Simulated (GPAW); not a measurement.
Write an ASE script for GPAW 26.7.0 that does the following.

```yaml
Task: equation of state
Functional: PW91
Potentials_or_basis: PAW data sets generated in the run's folder for this functional
Cutoff: 800 eV
Basis: pw
k_mesh: 11 × 11 × 11
Occupations: fermi-dirac, width 0.05 eV
Spin: no spin polarisation
Maxiter: 150
Eos_scales: "[0.94, 0.96, 0.98, 1.0, 1.02, 1.04, 1.06]"
```

The structure of Li lies in Li.cif:

```cif
data_Li
_cell_length_a 3.50930000
_cell_length_b 3.50930000
_cell_length_c 3.50930000
_cell_angle_alpha 90.00000000
_cell_angle_beta 90.00000000
_cell_angle_gamma 90.00000000
_space_group_name_H-M_alt 'Im-3m'
_space_group_name_Hall '-I 4 2 3'
_space_group_IT_number 229
loop_
_space_group_symop_operation_xyz
'x,y,z'
'-x,-y,-z'
'-y,x,z'
'y,-x,-z'
'-x,-y,z'
'x,y,-z'
'y,-x,z'
'-y,x,-z'
'x,-y,-z'
'-x,y,z'
'-y,-x,-z'
'y,x,z'
'-x,y,-z'
'x,-y,z'
'y,x,-z'
'-y,-x,z'
'z,x,y'
'-z,-x,-y'
'z,-y,x'
'-z,y,-x'
'z,-x,-y'
'-z,x,y'
'z,y,-x'
'-z,-y,x'
'-z,x,-y'
'z,-x,y'
'-z,-y,-x'
'z,y,x'
'-z,-x,y'
'z,x,-y'
'-z,y,x'
'z,-y,-x'
'y,z,x'
'-y,-z,-x'
'x,z,-y'
'-x,-z,y'
'-y,z,-x'
'y,-z,x'
'-x,z,y'
'x,-z,-y'
'-y,-z,x'
'y,z,-x'
'-x,-z,-y'
'x,z,y'
'y,-z,-x'
'-y,z,x'
'x,-z,y'
'-x,z,-y'
'x+1/2,y+1/2,z+1/2'
'-x+1/2,-y+1/2,-z+1/2'
'-y+1/2,x+1/2,z+1/2'
'y+1/2,-x+1/2,-z+1/2'
'-x+1/2,-y+1/2,z+1/2'
'x+1/2,y+1/2,-z+1/2'
'y+1/2,-x+1/2,z+1/2'
'-y+1/2,x+1/2,-z+1/2'
'x+1/2,-y+1/2,-z+1/2'
'-x+1/2,y+1/2,z+1/2'
'-y+1/2,-x+1/2,-z+1/2'
'y+1/2,x+1/2,z+1/2'
'-x+1/2,y+1/2,-z+1/2'
'x+1/2,-y+1/2,z+1/2'
'y+1/2,x+1/2,-z+1/2'
'-y+1/2,-x+1/2,z+1/2'
'z+1/2,x+1/2,y+1/2'
'-z+1/2,-x+1/2,-y+1/2'
'z+1/2,-y+1/2,x+1/2'
'-z+1/2,y+1/2,-x+1/2'
'z+1/2,-x+1/2,-y+1/2'
'-z+1/2,x+1/2,y+1/2'
'z+1/2,y+1/2,-x+1/2'
'-z+1/2,-y+1/2,x+1/2'
'-z+1/2,x+1/2,-y+1/2'
'z+1/2,-x+1/2,y+1/2'
'-z+1/2,-y+1/2,-x+1/2'
'z+1/2,y+1/2,x+1/2'
'-z+1/2,-x+1/2,y+1/2'
'z+1/2,x+1/2,-y+1/2'
'-z+1/2,y+1/2,x+1/2'
'z+1/2,-y+1/2,-x+1/2'
'y+1/2,z+1/2,x+1/2'
'-y+1/2,-z+1/2,-x+1/2'
'x+1/2,z+1/2,-y+1/2'
'-x+1/2,-z+1/2,y+1/2'
'-y+1/2,z+1/2,-x+1/2'
'y+1/2,-z+1/2,x+1/2'
'-x+1/2,z+1/2,y+1/2'
'x+1/2,-z+1/2,-y+1/2'
'-y+1/2,-z+1/2,x+1/2'
'y+1/2,z+1/2,-x+1/2'
'-x+1/2,-z+1/2,-y+1/2'
'x+1/2,z+1/2,y+1/2'
'y+1/2,-z+1/2,-x+1/2'
'-y+1/2,z+1/2,x+1/2'
'x+1/2,-z+1/2,y+1/2'
'-x+1/2,z+1/2,-y+1/2'
loop_
_atom_site_label
_atom_site_type_symbol
_atom_site_symmetry_multiplicity
_atom_site_Wyckoff_symbol
_atom_site_fract_x
_atom_site_fract_y
_atom_site_fract_z
_atom_site_occupancy
Li1 Li 2 a 0.0000000000 0.0000000000 0.0000000000 1
```

These files were run (other wordings do the same):

run.py

```python
import spglib
from ase import Atoms
from ase.eos import EquationOfState
from ase.io import Trajectory, read
from ase.units import GPa
from gpaw import GPAW, PW, setup_paths

setup_paths.insert(0, '.')

atoms = read('Li.cif')
cell, positions, numbers = spglib.find_primitive(
    (atoms.cell[:], atoms.get_scaled_positions(), atoms.numbers), symprec=1e-4)
atoms = Atoms(numbers, cell=cell, scaled_positions=positions, pbc=True)

traj = Trajectory('eos.traj', 'w')
volumes, energies = [], []
for x in [0.94, 0.96, 0.98, 1.0, 1.02, 1.04, 1.06]:
    a = atoms.copy()
    a.set_cell(atoms.cell * x**(1 / 3), scale_atoms=True)
    calc = GPAW(mode=PW(800),
                xc='GGA_X_PW91+GGA_C_PW91',
                kpts={'size': (11, 11, 11), 'gamma': True},
                occupations={'name': 'fermi-dirac', 'width': 0.05},
                nbands=6,
                convergence={'density': 1e-05, 'energy': 1e-05},
                maxiter=150,
                txt=f'eos-{x:.2f}.txt')
    a.calc = calc
    energies.append(a.get_potential_energy(force_consistent=True))
    volumes.append(a.get_volume())
    p = -a.get_stress()[:3].mean() / GPa
    calc.write(f'eos-{x:.2f}.gpw')
    traj.write(a)
    print(f'{x:.2f} {volumes[-1]:10.4f} A^3 {energies[-1]:14.6f} eV {p:9.3f} GPa', flush=True)

v0, e0, B = EquationOfState(volumes, energies, eos='birchmurnaghan').fit()
print(f'V0 = {v0:.4f} A^3, E0 = {e0:.6f} eV, B0 = {B / GPa:.2f} GPa')
```

Potentials or basis: PAW data sets generated in the run's folder for this functional, pw.

Run with:

```console
$ gpaw-setup -f GGA_X_PW91+GGA_C_PW91 Li
$ OMP_NUM_THREADS=1 python run.py
```

It gave:

The equilibrium volume is 20.39 Å³/atom (rough: see the caveat). The bulk modulus is 13.7 GPa (rough).

Caveat: the minimum lies near or beyond the end of the volumes run.

Run time: 32 s on 1 thread of AMD EPYC 7B13 (Zen 3), with other jobs on the host, peak memory 0.2 GiB.
